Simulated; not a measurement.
## How much do the gradients of AsH6NO4 depend on the method?

Cell: a computed structure from the Materials Project (it need not be an observed phase), atoms as given.

Space group I-42d (No. 122); a = 8.0428, c = 7.0335 Å.

| site | Wyckoff | site symmetry | x | y | z |
| --- | --- | --- | --- | --- | --- |
| H1 | 16e | 1 | 0.4058 | 0.9593 | 0.3382 |
| H9 | 8d | .2. | 0.3595 | 0.7500 | 0.6250 |
| As | 4a | -4.. | 0.0000 | 0.5000 | 0.2500 |
| N | 4b | -4.. | 0.5000 | 0.0000 | 0.2500 |
| O | 16e | 1 | 0.3547 | 0.9004 | 0.6084 |

One atom of each set is listed; the run and its k-mesh use a cell of 24 atoms with edges of 6.69, 6.69, 6.69 Å.

First run. Method: Kohn–Sham DFT, PBE, plane waves and PAW, scalar-relativistic, 420 eV cutoff, Γ-centred 5×5×5 k-points, Fermi–Dirac smearing 0.02 eV.

| site | V_zz (10²¹ V/m²) | η |
| --- | --- | --- |
| H1 | 2.96 | 0.03 |
| H9 | 0.48 | 0.04 |
| As | 0.74 | 0.00 |
| O | 13.35 | 0.50 |

Second run. The same atoms and settings, except that the functional is r2SCAN and the cutoff is 500 eV.

Q: What does the second run give?

A: 

```tsv
site	V_zz	η	change of V_zz
H1	2.89	0.03	-0.07
H9	0.34	0.06	-0.14
As	0.81	0.00	+0.07
O	13.64	0.50	+0.29
```

The largest change of V_zz is on O, from 13.35 to 13.64. In per cent, |V_zz| changes by -2 on H, +9 on As, +2 on O (all sites that start above 0.5). Sites with |V_zz| of 0.02 or less aren't listed.

The lattice is static: at room temperature ammonium may turn and average the couplings of its hydrogen.
For the first run: The largest force is 0.4 eV/Å, so the atoms aren't at the calculated equilibrium and relaxing them would move these values.
For the second run: At this cell the r2SCAN pressure is -5 GPa, so with r2SCAN the cell would shrink if it were relaxed. The entry's cell may itself be off. The largest force is 1.0 eV/Å, so the atoms aren't at the calculated equilibrium and relaxing them would move these values.

Timing: of two timed runs behind this (inputs of 24 atoms), the shorter took 51 s of wall time and the longer 87 s, on one thread of Intel Xeon Platinum 8375C (Ice Lake). Launch command: `dft run input.yaml --threads 1 --pin off --max-ram 2560MiB --backend cpu --events-out ev --progress --plain --runs-dir out`. The hosts were shared, so the times are rough. The program was a development build.
